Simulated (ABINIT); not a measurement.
# NbC (Niobocarbide) (Fm-3m) in ABINIT: further runs

The runs below take NbC (Niobocarbide) through band structure, with AM05, LDA.

Everything below comes from runs of ABINIT 10.8.3 (patched build). Logs are shortened: lines on timing, memory, paths and dates and some standing lists are left out, and cuts for length are marked. The log counts tension as positive stress, the text compression.

## Step 1: Starting point

Symmetry: Fm-3m, No. 225, cubic system. The conventional cell has a = 4.469 Å, b = 4.469 Å, c = 4.469 Å, α = 90.00°, β = 90.00°, γ = 90.00°. Nb (site symmetry m-3m) is surrounded by 6 C at 2.23 Å. C (site symmetry m-3m) is surrounded by 6 Nb at 2.23 Å.

## Step 2: Band structure, AM05, spin-orbit coupling, no magnetisation

Input file run.abi:

```
ndtset 2

pp_dirpath "./"
pseudos "Nb.GGA_PBE-JTH.xml, C.GGA_PBE-JTH.xml"

acell 3.1601309158 3.1601309158 3.1601309158 Angstrom
rprim
     0.0000000000     0.7071067812     0.7071067812
     0.7071067812     0.0000000000     0.7071067812
     0.7071067812     0.7071067812     0.0000000000
ntypat 2
znucl 41 6
natom 2
typat 1 2
xred
     0.0000000000     0.0000000000     0.0000000000
     0.5000000000     0.5000000000     0.5000000000

ecut 517.016339 eV
pawecutdg 38.0

ixc -120135

occopt 3
tsmear 0.05 eV

nspinor 2
nspden 1
pawspnorb 1

nstep 100

iomode 3
prtwf 0
prteig 0
prtebands 0
prtden1 1
prtvha1 1
prtvclmb1 1
prtpot1 1

kptopt1 4
ngkpt1 10 10 10
nshiftk1 1
shiftk1 0.0 0.0 0.0
nband1 26
tolvrs1 1.0e-9

iscf2 -2
getden2 1
nband2 38
nbdbuf2 8
tolwfr2 1.0e-11
kptopt2 -9
ndivsm2 8
prteig2 1
prtvol2 -3
kptbounds2
     0.0000000000     0.0000000000     0.0000000000
     0.5000000000     0.0000000000     0.5000000000
     0.5000000000     0.2500000000     0.7500000000
     0.3750000000     0.3750000000     0.7500000000
     0.0000000000     0.0000000000     0.0000000000
     0.5000000000     0.5000000000     0.5000000000
     0.6250000000     0.2500000000     0.6250000000
     0.5000000000     0.2500000000     0.7500000000
     0.5000000000     0.5000000000     0.5000000000
     0.3750000000     0.3750000000     0.7500000000
```

Potentials or basis: JTH PAW PBE v2.0.

Launch:

```
abinit run.abi > log 2>&1
```

run.abo:

```text
.Version 10.8.3 of ABINIT
 DATASET    1 : space group F4 3 2 (#209); Bravais cF (face-center cubic)
================================================================================
 Values of the parameters that define the memory need for DATASET  1.
     intxc =       0    ionmov =       0      iscf =      17    lmnmax =      18
     lnmax =       6     mgfft =      24  mpssoang =       3    mqgrid =    3001
     natom =       2  nloc_mem =       2    nspden =       1   nspinor =       2
    nsppol =       1      nsym =      24    n1xccc =       1    ntypat =       2
    occopt =       3   xclevel =       2
       mpw =         610          nfft =       13824          nkpt =          55
 PAW method is used; the additional fine FFT grid is defined by:
   mgfftf=        36    nfftf =     46656
================================================================================
================================================================================

 DATASET    2 : space group F4 3 2 (#209); Bravais cF (face-center cubic)
================================================================================
 Values of the parameters that define the memory need for DATASET  2.
     intxc =       0    ionmov =       0      iscf =      -2    lmnmax =      18
     lnmax =       6     mgfft =      24  mpssoang =       3    mqgrid =    3001
     natom =       2  nloc_mem =       2    nspden =       1   nspinor =       2
    nsppol =       1      nsym =      24    n1xccc =       1    ntypat =       2
    occopt =       3   xclevel =       2
       mpw =         610          nfft =       13824          nkpt =         139
 PAW method is used; the additional fine FFT grid is defined by:
   mgfftf=        36    nfftf =     46656
================================================================================
================================================================================

--------------------------------------------------------------------------------
------------- Echo of variables that govern the present computation ------------
--------------------------------------------------------------------------------
 -outvars: echo values of preprocessed input variables --------
            acell      5.9717819529E+00  5.9717819529E+00  5.9717819529E+00 Bohr
              amu      9.29063800E+01  1.20110000E+01
             ecut      1.90000000E+01 Hartree
           getden1          0
           getden2          1
             iscf1         17
             iscf2         -2
              ixc     -120135
           jdtset        1    2
[... 2126 lines left out ...]
...

 Integrated electronic density in atomic spheres:
 ------------------------------------------------
 Atom  Sphere_radius  Integrated_density
    1        2.22094         10.16472239
    2        1.50737          2.41693183

================================================================================

 ----iterations are completed or convergence reached----

 Mean square residual over all n,k,spin=   42.855E-13; max=  99.981E-13
 reduced coordinates (array xred) for    2 atoms
       0.000000000000      0.000000000000      0.000000000000
       0.500000000000      0.500000000000      0.500000000000

 cartesian coordinates (angstrom) at end:
    1      0.00000000000000     0.00000000000000     0.00000000000000
    2      2.23455000004195     2.23455000004195     2.23455000004195
 length scales=  5.971781952876  5.971781952876  5.971781952876 bohr
              =  3.160130915800  3.160130915800  3.160130915800 angstroms
 Eigenvalues (hartree) for nkpt= 139  k points:
 kpt#   1, nband= 38, wtk=  1.00000, kpt=  0.0000  0.0000  0.0000 (reduced coord)
  -1.49839   -1.49839   -0.65968   -0.65968   -0.58260   -0.58260   -0.58260   -0.58260
   0.05261    0.05261    0.49470    0.49470    0.49470    0.49470    0.49825    0.49825
   0.53622    0.53622    0.53881    0.53881    0.53881    0.53881    0.55774    0.55774
   0.55774    0.55774    0.82573    0.82573    0.90561    0.90561    1.35974    1.35974
   1.35974    1.35974    1.36451    1.36451    1.48756    1.49514
 kpt#   2, nband= 38, wtk=  1.00000, kpt=  0.0217  0.0000  0.0217 (reduced coord)
  -1.49836   -1.49836   -0.65975   -0.65975   -0.58273   -0.58273   -0.58266   -0.58266
   0.05321    0.05321    0.49312    0.49312    0.49368    0.49368    0.49695    0.49695
   0.52220    0.52220    0.53956    0.53956    0.54119    0.54119    0.55799    0.55799
   0.57342    0.57342    0.82687    0.82687    0.90710    0.90710    1.35381    1.35381
   1.35652    1.35652    1.36260    1.36260    1.48745    1.49600
 kpt#   3, nband= 38, wtk=  1.00000, kpt=  0.0435  0.0000  0.0435 (reduced coord)
  -1.49829   -1.49829   -0.65996   -0.65996   -0.58309   -0.58309   -0.58282   -0.58282
   0.05499    0.05499    0.48918    0.48918    0.49066    0.49066    0.49396    0.49396
   0.50006    0.50006    0.54578    0.54578    0.54747    0.54747    0.55873    0.55873
   0.59572    0.59572    0.83030    0.83030    0.91150    0.91150    1.33852    1.33852
[... 803 lines left out ...]
   0.77611    0.77611    0.95675    0.95675    1.00015    1.00015    1.04433    1.04433
   1.17005    1.17005    1.25608    1.25608    1.30170    1.30170
 kpt# 138, nband= 38, wtk=  1.00000, kpt=  0.3839  0.3839  0.7321 (reduced coord)
  -1.49321   -1.49321   -0.67416   -0.67416   -0.60441   -0.60441   -0.59474   -0.59474
   0.13342    0.13342    0.34840    0.34840    0.38762    0.38762    0.41092    0.41092
   0.54062    0.54062    0.63334    0.63334    0.67150    0.67150    0.76086    0.76086
   0.76375    0.76375    0.97028    0.97028    0.99052    0.99052    1.04681    1.04681
   1.19013    1.19013    1.23808    1.23808    1.29625    1.29625
 kpt# 139, nband= 38, wtk=  1.00000, kpt=  0.3750  0.3750  0.7500 (reduced coord)
  -1.49317   -1.49317   -0.67426   -0.67426   -0.60445   -0.60445   -0.59495   -0.59495
   0.12991    0.12991    0.35413    0.35413    0.38922    0.38922    0.41689    0.41689
   0.53340    0.53340    0.63692    0.63692    0.67189    0.67189    0.75101    0.75101
   0.76273    0.76273    0.97786    0.97786    0.98151    0.98151    1.05354    1.05354
   1.20257    1.20257    1.22916    1.22916    1.29169    1.29169

== END DATASET(S) ==============================================================
================================================================================

 -outvars: echo values of variables after computation  --------
            acell      5.9717819529E+00  5.9717819529E+00  5.9717819529E+00 Bohr
           etotal1    -6.3260736825E+01
            fcart1    -0.0000000000E+00 -0.0000000000E+00 -0.0000000000E+00
                      -0.0000000000E+00 -0.0000000000E+00 -0.0000000000E+00
            rprim      0.0000000000E+00  7.0710678120E-01  7.0710678120E-01
                       7.0710678120E-01  0.0000000000E+00  7.0710678120E-01
                       7.0710678120E-01  7.0710678120E-01  0.0000000000E+00
           strten1     2.0783282663E-04  2.0783282663E-04  2.0783282663E-04
                       0.0000000000E+00  0.0000000000E+00  0.0000000000E+00
           xangst      0.0000000000E+00  0.0000000000E+00  0.0000000000E+00
                       2.2345500000E+00  2.2345500000E+00  2.2345500000E+00
             xred      0.0000000000E+00  0.0000000000E+00  0.0000000000E+00
                       5.0000000000E-01  5.0000000000E-01  5.0000000000E-01
 Calculation completed.
```

It took 2.5 min on 1 thread of Arm Neoverse V1, shared host; peak memory 0.19 GiB.

What came out:

```yaml
Free_energy: -1721.4123 eV
Pressure: -6.1 GPa
Band_gap_on_the_k_mesh: none (metal or under the smearing width)
Valence_electrons_inside_the_program's_atomic_spheres: Nb 10.16; C 2.42
```

Levels at the corners of the path, in eV from the Fermi level:
| point | band 12 | band 13 | band 14 | band 15 | band 16 | band 17 | band 18 | band 19 | band 20 | band 21 |
| --- | --- | --- | --- | --- | --- | --- | --- | --- | --- | --- |
| Γ | -1.30 | -1.30 | -1.30 | -1.21 | -1.21 | -0.17 | -0.17 | -0.10 | -0.10 | -0.10 |
| X | -4.17 | -3.81 | -3.81 | -1.29 | -1.29 | -1.15 | -1.15 | 2.06 | 2.06 | 3.27 |
| W | -4.57 | -4.42 | -4.42 | -4.27 | -4.27 | 1.61 | 1.61 | 1.62 | 1.62 | 3.34 |
| K | -5.13 | -4.17 | -4.17 | -3.42 | -3.42 | -0.25 | -0.25 | 2.57 | 2.57 | 3.52 |
| Γ | -1.30 | -1.30 | -1.30 | -1.21 | -1.21 | -0.17 | -0.17 | -0.10 | -0.10 | -0.10 |
| L | -7.54 | -5.08 | -5.08 | -5.04 | -5.04 | 2.22 | 2.22 | 2.22 | 2.22 | 3.66 |
| U | -5.13 | -4.17 | -4.17 | -3.42 | -3.42 | -0.25 | -0.25 | 2.57 | 2.57 | 3.52 |
| W | -4.57 | -4.42 | -4.42 | -4.27 | -4.27 | 1.61 | 1.61 | 1.62 | 1.62 | 3.34 |
| L | -7.54 | -5.08 | -5.08 | -5.04 | -5.04 | 2.22 | 2.22 | 2.22 | 2.22 | 3.66 |
| K | -5.13 | -4.17 | -4.17 | -3.42 | -3.42 | -0.25 | -0.25 | 2.57 | 2.57 | 3.52 |

Caveat: the PAW data sets were made with another functional, which shifts forces and pressure a little.

## Step 3: Band structure, LDA

Input file run.abi:

```
# Datasets: ground state, then fixed potential
ndtset 2

# Pseudopotentials
pp_dirpath "./"
pseudos "Nb.LDA_PW-JTH.xml, C.LDA_PW-JTH.xml"

# Structure
acell 5.9717819488 5.9717819488 5.9717819488
rprim
     0.0000000000     0.7071067812     0.7071067812
     0.7071067812     0.0000000000     0.7071067812
     0.7071067812     0.7071067812     0.0000000000
ntypat 2
znucl 41 6
natom 2
typat 1 2
xcart
     0.0000000000     0.0000000000     0.0000000000
     4.2226875118     4.2226875118     4.2226875118

# Plane-wave basis
ecut 20.0
pawecutdg 40.0

# Exchange and correlation
ixc 7

# Bands and occupations
occopt 3
tsmear 0.00183747

# SCF cycle
nstep 100

# Output
iomode 3
prtwf 0
prteig 0
prtebands 0
enunit 1
prtden1 1

# Dataset 1
kptopt1 1
ngkpt1 10 10 10
nshiftk1 1
shiftk1 0.0 0.0 0.0
nband1 13
tolvrs1 1.0e-9

# Dataset 2: bands along G-X-W-K-G-L-U-W-L-K
iscf2 -2
getden2 1
nband2 19
nbdbuf2 4
tolwfr2 1.0e-11
kptopt2 -9
ndivsm2 5
prteig2 1
prtvol2 -3
kptbounds2
     0.0000000000     0.0000000000     0.0000000000
     0.5000000000     0.0000000000     0.5000000000
     0.5000000000     0.2500000000     0.7500000000
     0.3750000000     0.3750000000     0.7500000000
     0.0000000000     0.0000000000     0.0000000000
     0.5000000000     0.5000000000     0.5000000000
     0.6250000000     0.2500000000     0.6250000000
     0.5000000000     0.2500000000     0.7500000000
     0.5000000000     0.5000000000     0.5000000000
     0.3750000000     0.3750000000     0.7500000000
```

Potentials or basis: JTH PAW LDA v2.0.

Launch:

```
abinit run.abi > log 2>&1
```

Run time: 32 s. Hardware: 1 thread of Arm Neoverse V1, shared host; peak memory 0.15 GiB.

The run converged. Its results:

```
Free energy                                           : -1728.8318 eV
Pressure                                              : -9.7 GPa
Band gap on the k mesh                                : none (metal or under the smearing width)
Valence electrons inside the program's atomic spheres : Nb 10.17; C 2.43
```

Levels at the corners of the path, in eV from the Fermi level:
```
point  band 6  band 7  band 8  band 9  band 10  band 11
    Γ   -1.26   -1.26   -1.26   -0.14    -0.14    -0.14
    X   -4.13   -3.74   -1.22   -1.22     2.07     3.30
    W   -4.56   -4.29   -4.29    1.60     1.60     3.31
    K   -5.08   -4.11   -3.41   -0.24     2.55     3.49
    Γ   -1.26   -1.26   -1.26   -0.14    -0.14    -0.14
    L   -7.49   -5.04   -5.04    2.20     2.20     3.62
    U   -5.08   -4.11   -3.41   -0.24     2.55     3.49
    W   -4.56   -4.29   -4.29    1.60     1.60     3.31
    L   -7.49   -5.04   -5.04    2.20     2.20     3.62
    K   -5.08   -4.11   -3.41   -0.24     2.55     3.49
```
